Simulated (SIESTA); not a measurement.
HgS:

```
Hg S
1.0
     0.00000    2.92585    2.92585
     2.92585    0.00000    2.92585
     2.92585    2.92585    0.00000
Hg S
1 1
Direct
  0.00000 0.00000 0.00000
  0.75000 0.75000 0.75000
```

Measurements of this composition are mostly on another form, of space group No. 152.

Base run:

```yaml
Program: SIESTA 5.4.2
Functional: PBE
Potentials_or_basis: PseudoDojo 0.4 standard (PBE files)
Basis: DZP (energy shift 0.002 Ry)
Grid_cutoff: 800 Ry
Energy_shift: 0.002 Ry
k_mesh: 8 × 8 × 8
Occupations: fermi-dirac, width 0.05 eV
Spin: no spin polarisation
```

Its results: band gap on the k mesh none (metal or under the smearing width); pressure 5.7 GPa.

Q: The run is repeated on the same cell with these changes: functional from PBE to RPBE. What comes out?

A: Band gap on the k mesh none (metal or under the smearing width); pressure 7.8 GPa.

RPBE binds less tightly than PBE, so the same cell stands under more pressure.

Caveats: semicore shells carry a single zeta, which can move pressures by several GPa and volumes by a few percent; the valence orbitals were made in a potential fitted to the semicore shell under them, which widens gaps by tenths of an eV or more; the basis of atomic orbitals isn't converged, which shifts pressures, moduli and gaps; the basis holds too few empty states to meet the f-sum rule, so the spectrum is short of weight at high energy (some runs).

Timing: of two timed runs behind this (inputs of 2 atoms), the shorter took 21 s of wall time and the longer 40 s, on one thread of Arm Neoverse V1. For example: PBE single point, 21 s. Launch command of the longer: `siesta < HgS.fdf > HgS.out 2>&1`. The hosts were shared with other jobs, which can slow a run.
